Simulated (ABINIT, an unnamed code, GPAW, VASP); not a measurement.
# SiO2: band gap by level of theory

```yaml
crystal:
  lattice:
    - [5.06907, 0.00000, 0.00000]
    - [-2.53454, 4.38995, 0.00000]
    - [0.00000, 0.00000, 8.55849]
  atoms:
    - { symbol: Si, position: [0.33333, 0.66667, 0.43713] }
    - { symbol: Si, position: [0.33333, 0.66667, 0.06287] }
    - { symbol: Si, position: [0.66667, 0.33333, 0.56287] }
    - { symbol: Si, position: [0.66667, 0.33333, 0.93713] }
    - { symbol: O, position: [0.42126, 0.00000, 0.00000] }
    - { symbol: O, position: [0.33333, 0.66667, 0.25000] }
    - { symbol: O, position: [0.66667, 0.33333, 0.75000] }
    - { symbol: O, position: [0.00000, 0.57874, 0.50000] }
    - { symbol: O, position: [0.57874, 0.57874, 0.00000] }
    - { symbol: O, position: [0.57874, 0.00000, 0.50000] }
    - { symbol: O, position: [0.42126, 0.42126, 0.50000] }
    - { symbol: O, position: [0.00000, 0.42126, 0.00000] }
```

The cell comes from a database or a generator and needn't be the stable form of this composition.

| rung | level | program and potentials | cutoff (eV) | k mesh | task | band gap (eV) | notes |
| --- | --- | --- | --- | --- | --- | --- | --- |
| LDA | LDA | ABINIT, JTH PAW LDA v2.0 | 626 | 6 × 6 × 3 | band structure | 5.36 | from the band path |
| LDA | LDA | unnamed code, all-electron LAPW, scalar-relativistic | - | 6 × 6 × 3 | band structure | 5.37 | from the band path |
| LDA | LDA | VASP, LDA PAW files O, Si, 520 eV | 520 | 6 × 6 × 4 | dielectric tensor | (a) | - |
| GGA | PBEsol | unnamed code, all-electron LAPW, scalar-relativistic | - | 6 × 6 × 3 | band structure | 5.59 | from the band path |
| meta-GGA | r2SCAN | GPAW, GPAW PAW data sets (gpaw-data 1.2.1) | 800 | 4 × 4 × 2 | band structure | 6.21 | potentials made for PBE; from the band path |

All rows: no spin polarisation. Gaps are the least found on the k mesh or the band path, and a mesh can miss the band edges. Meshes differ between rows, which moves values too. All levels ran on this one cell, unrelaxed unless noted. Meshes are those of the run's cell of 12 atoms unless a note names another. Runs on faulty files, with rough fits or with known faults for this quantity aren't shown. PBE isn't shown for this crystal. No row holds spin-orbit coupling.

Q: Estimate the value left out from the other rows.

A: (a) 5.38 eV.

Wall times with 12 atoms in the input: PBEsol band structure in the unnamed code, 32 s on 8 threads; LDA band structure in the unnamed code, 34 s on 8 threads. They ran on various AMD EPYC and Intel Xeon processors. Each time covers all that its run computed. The hosts were shared, so the times are rough. The unnamed code was a development build.
